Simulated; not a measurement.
**Eu under compression and expansion**

```
Eu
1.0
     1.99707   -3.47971    0.00000
     1.99707    3.47971    0.00000
     0.00000    0.00000    6.34073
Eu
2
Direct
  0.83687 0.16313 0.75000
  0.16313 0.83687 0.25000
```

The conventional cell has a = 3.994 Å, b = 6.959 Å, c = 6.341 Å, α = 90.00°, β = 90.00°, γ = 90.00°. Eu (atom 1) is surrounded by 12 Eu at 3.90 to 4.01 Å.

The cell is the one relaxed in the Materials Project (mp-21462), not relaxed further here; entries there can be hypothetical.

Semilocal functionals without a Hubbard term describe localised f shells poorly; where the shell is localised, the real material differs.

The magnetic state is the one reached from the start moments; no search over orders was made, so it needn't be the ground state.

Spin–orbit coupling is left out, though it moves levels of the heavy atoms by tenths of an eV or more.

All numbers are computed: DFT, r2SCAN, all-electron LAPW, scalar-relativistic; DFT, r2SCAN, PAW with the program's default frozen-core files, scalar-relativistic.

For LAPW: a Γ-centred 12×12×7 k mesh, Fermi–Dirac smearing of 0.05 eV, basis error target 0.5 meV/atom, spin-polarised from start moments Eu1 7, Eu2 7 μB. PAW takes a cutoff of 500 eV at this cell (files made with PBE, cores remade for this functional). The runs share mesh, smearing and spin set-up. Plane-wave (PAW) pressures include the program's estimate of the Pulay term.

The cell above is scaled evenly, with fractional coordinates and shape held.

| V/V(cell) | V (Å³/atom) | P, LAPW (GPa) | P, PAW (GPa) | moment, LAPW (μB) |
| --- | --- | --- | --- | --- |
| 0.9405 | 41.441 | 0.65 | 0.58 | 16.31 |
| 0.9800 | 43.182 | 0.00 | -0.06 | 16.35 |
| 1.0000 | 44.063 | -0.29 | -0.35 | 16.36 |
| 1.0200 | 44.944 | ? | ? | ? |
| 1.0600 | 46.707 | -1.02 | -1.08 | 16.36 |

(1) Fill in the row V/V(cell) = 1.0200.

(2) What do Birch–Murnaghan fits to the pressures give?

## Answers

(1) P, LAPW (GPa) = -0.56, P, PAW (GPa) = -0.62, moment, LAPW (μB) = 16.36.

(2) LAPW: V0 = 43.18 Å³/atom, B0 = 15 GPa, B0′ = 3.2; PAW: V0 = 42.99 Å³/atom, B0 = 15 GPa, B0′ = 3.2.

Run times: 10 timed runs behind this (inputs of 2 atoms) took 1.7 to 3.6 min of wall time each (median 2.7 min), on one thread (processor not recorded). Launch command: `dft run input.yaml --threads 1 --pin off --max-ram 3072MiB --backend cpu --events-out ev --progress --plain --runs-dir out`. The program was a development build.
